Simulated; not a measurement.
**SnSe: levels along high-symmetry lines**

```
Sn Se
1.0
     0.00000    3.01043    3.01043
     3.01043    0.00000    3.01043
     3.01043    3.01043    0.00000
Sn Se
1 1
Direct
  0.00000 0.00000 0.00000
  0.50000 0.50000 0.50000
```

Atoms are numbered in the order listed.

Structure from Materials Project entry mp-2693 (possibly hypothetical), not relaxed further.

No spin–orbit coupling, which matters for the heavy atoms here.

Method: DFT, r2SCAN, all-electron LAPW, scalar-relativistic.

Numerical set-up: a Γ-centred 11×11×11 k mesh, Fermi–Dirac smearing of 0.05 eV, basis error target 1 meV/atom, no spin polarisation.

Points in fractions of the reciprocal vectors of this cell: Γ (0, 0, 0), X (0.5, 0, 0.5), U (0.625, 0.25, 0.625), K (0.375, 0.375, 0.75), L (0.5, 0.5, 0.5), W (0.5, 0.25, 0.75). The path joins them by straight lines in the order Γ–X–U–K–Γ–L–W–X; legs that retrace an earlier one aren't tabulated. Energies are in eV from the top of the valence band.

Task: Is there a gap, and where are the band edges?

Result: 0.41 eV, indirect from L (0.5, 0.5, 0.5) to the line L (0.5, 0.5, 0.5)–W (0.5, 0.25, 0.75) (the direct gap is only 0.04 eV larger).

Task: List the levels between -8 and 4 eV at the symmetry points.

Result: 
Γ: -5.25, -2.64 (×3)
X: -6.35, -5.95, -4.10 (×2), 3.11
U: -7.47, -5.53, -3.61, -2.78, 3.28, 3.58
K: -7.47, -5.53, -3.61, -2.78, 3.28, 3.58
L: -2.37 (×2), 0.00, 0.45, 1.13 (×2)
W: -7.36, -5.17 (×2), -1.12, 1.44

Kohn–Sham gaps of semilocal functionals usually fall short of measured ones.

The run behind this (2 atoms in its input) needed 15 s (wall time) on one thread (processor not recorded). The program was a development build.
